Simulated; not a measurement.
# CdAs2: further runs on the relaxed cell

The task, for CdAs2: relax it again with other functionals.

Program: an electronic-structure code. Level of theory: DFT PBE, scalar-relativistic, plane waves, PAW. These are calculated values, not measurements.

### 1 The system as given

Symmetry: I4_122, No. 98, tetragonal system. Conventional cell: a = 8.143 Å, b = 8.143 Å, c = 4.757 Å, α = 90.00°, β = 90.00°, γ = 90.00°. Cd (site symmetry 222) is surrounded by 4 As at 2.75 Å. As (site symmetry 2) has 2 As at 2.47 Å and 2 Cd at 2.75 Å as nearest neighbours.

Structure file:

```
CELL_PARAMETERS angstrom
-4.07156 4.07156 2.37855
4.07156 -4.07156 2.37855
4.07156 4.07156 -2.37855
ATOMIC_POSITIONS crystal
Cd 0.75000 0.25000 0.50000
Cd 0.00000 0.00000 0.00000
As 0.37500 0.56296 0.68796
As 0.31296 0.12500 0.68796
As 0.87500 0.68704 0.31204
As 0.43704 0.62500 0.31204
```

It goes back to an entry of the Materials Project.

This cell was relaxed beforehand with the same method: volume 26.29 Å³/atom, gap on the mesh 0.21 eV.

### 2 The cell under PBEsol

File input.yaml:

```yaml
crystal:
  lattice:
    - [-4.0715621057, 4.0715621057, 2.37854802]
    - [4.0715621057, -4.0715621057, 2.37854802]
    - [4.0715621057, 4.0715621057, -2.37854802]
  atoms:
    - { symbol: Cd, position: [0.75, 0.25, 0.5] }
    - { symbol: Cd, position: [0.0, 0.0, 0.0] }
    - { symbol: As, position: [0.375, 0.5629642498, 0.6879642498] }
    - { symbol: As, position: [0.3129642498, 0.125, 0.6879642498] }
    - { symbol: As, position: [0.875, 0.6870357502, 0.3120357502] }
    - { symbol: As, position: [0.4370357502, 0.625, 0.3120357502] }
basis:
  ecutwfc: 420
kpoints:
  mp_grid: { grid: [10, 10, 10] }
hamiltonian:
  xc: pbesol
scf:
  occupations: { method: gaussian, width: 0.01 }
output:
  forces: true
  stress: true
  eigenvalues: true
relax:
  adjacent_minimum: "off"
  f_tol: 0.005
  max_steps: 50
  cell: { stress_tol: 0.05 }
```

On the command line:

```console
$ dft run input.yaml --threads 4 --pin off --max-ram 10240MiB --backend cpu --events-out ev --progress --plain --runs-dir out
```

### 3 Relaxing with PBE+D3(BJ)

input.yaml: that of step 2 with these lines changed.

```diff
@@ -17,3 +17,4 @@
 hamiltonian:
-  xc: pbesol
+  xc: pbe
+  dispersion: d3bj
 scf:
```

### 4 Relaxing with LDA

input.yaml: that of step 3 with these lines changed.

```diff
@@ -17,4 +17,3 @@
 hamiltonian:
-  xc: pbe
-  dispersion: d3bj
+  xc: lda
 scf:
```

(Steps that only read results are left out.)

What does the calculation give?

The runs gave:

The volumes rise in the order LDA, PBEsol, PBE+D3(BJ), PBE, over 10.9 %.

Wall-clock times with 6 atoms in the input, where recorded: PBE cell relaxation, 89 s; PBEsol cell relaxation, 89 s; PBE+D3(BJ) cell relaxation, 96 s; LDA cell relaxation, 2.3 min. They ran on 4 threads of Intel Xeon at 2.7 GHz. Each time covers all that its run computed. The hosts were shared, so the times are rough. The program was a development build.
